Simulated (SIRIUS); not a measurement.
Crystal: Si.

```
CELL_PARAMETERS angstrom
2.66225 -0.03624 -0.00683
-1.36251 2.23176 0.04190
-0.00643 0.04182 2.48776
ATOMIC_POSITIONS crystal
Si 0.00000 0.00000 0.00000
```

This isn't the form of Si at room conditions, which is diamond.

Base run:

| Property | Result |
| --- | --- |
| Program | SIRIUS 7.10.0 |
| Functional | PBEsol |
| Potentials or basis | PseudoDojo 0.4.1 PBE standard (scalar relativistic) |
| Cutoff | 490 eV |
| Density cutoff | 1959 eV |
| k mesh | 12 × 12 × 11 |
| Occupations | fermi-dirac, width 0.05 eV |
| Spin | no spin polarisation |

Its results: band gap on the k mesh none (metal or under the smearing width); pressure 1.7 GPa.

**Question.** After a change of settings the same cell gave: band gap on the k mesh none (metal or under the smearing width); pressure 3.6 GPa. Which change was it?
A. functional from PBEsol to BLYP; libxc names from ["XC_GGA_X_PBE_SOL", "XC_GGA_C_PBE_SOL"] to ["XC_GGA_X_B88", "XC_GGA_C_LYP"]
B. functional from PBEsol to PW91; libxc names from ["XC_GGA_X_PBE_SOL", "XC_GGA_C_PBE_SOL"] to ["XC_GGA_X_PW91", "XC_GGA_C_PW91"]
C. functional from PBEsol to AM05; libxc names from ["XC_GGA_X_PBE_SOL", "XC_GGA_C_PBE_SOL"] to ["XC_GGA_X_AM05", "XC_GGA_C_AM05"]
D. functional from PBEsol to RPBE; libxc names from ["XC_GGA_X_PBE_SOL", "XC_GGA_C_PBE_SOL"] to ["XC_GGA_X_RPBE", "XC_GGA_C_PBE"]

**Answer.** D.

Caveats: the potentials were made for another functional, which shifts forces and pressure.

Run times: 11 timed runs behind this needed 33 to 36 s of wall time each (median 33 s), on one thread of Arm Neoverse V2. Among them: PW91 single point, 33 s; RPBE single point, 33 s; AM05 single point, 34 s; PBEsol single point, 35 s; PBE single point, 35 s; BLYP single point, 36 s. Each time covers all that its run computed. The hosts were shared with other jobs, which can slow a run.
